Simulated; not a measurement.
A run of the program:

Contents of input.yaml:

```yaml
crystal:
  lattice:
    - [2.1583991894, 1.246152353, 8.2915284248]
    - [-2.1583991894, 1.246152353, 8.2915284248]
    - [0.0, -2.492304706, 8.2915284248]
  atoms:
    - { symbol: Bi, position: [0.607435, 0.607435, 0.607435] }
    - { symbol: Te, position: [0.19482, 0.19482, 0.19482] }
    - { symbol: Te, position: [0.022723, 0.022723, 0.022723] }
    - { symbol: Te, position: [0.776523, 0.776523, 0.776523] }
hamiltonian:
  xc: pbesol
  pseudopotentials: { kind: paw }
kpoints:
  mp_grid: { grid: [7, 7, 7] }
scf:
  occupations: { method: fermi_dirac, width: 0.05 }
output:
  forces: true
  stress: true
  eigenvalues: true
  write_density: true
  write_potential: true
  elf: true
  volumetric_format: npy
relax:
  f_tol: 0.01
  max_steps: 40
  cell: { stress_tol: 0.05, p_target: 20.0 }
```

Potentials or basis: built-in PAW.

Run with:

```bash
$ dft run input.yaml --threads 2 --pin off --max-ram 5632MiB --backend cpu --events-out ev --progress --plain --runs-dir out
```

Hardware: 2 threads of Intel(R) Xeon(R) Platinum 8375C CPU @ 2.90GHz (Ice Lake), with other jobs on the host.

Question: How long does it take, and how much memory?

Answer: Run time: 3.3 min on 2 threads of Intel(R) Xeon(R) Platinum 8375C CPU @ 2.90GHz (Ice Lake) (shared host), peak memory 0.56 GiB. Counts: scf iterations 79, plane waves 1813, k points 44, bands 38, ion steps 14.
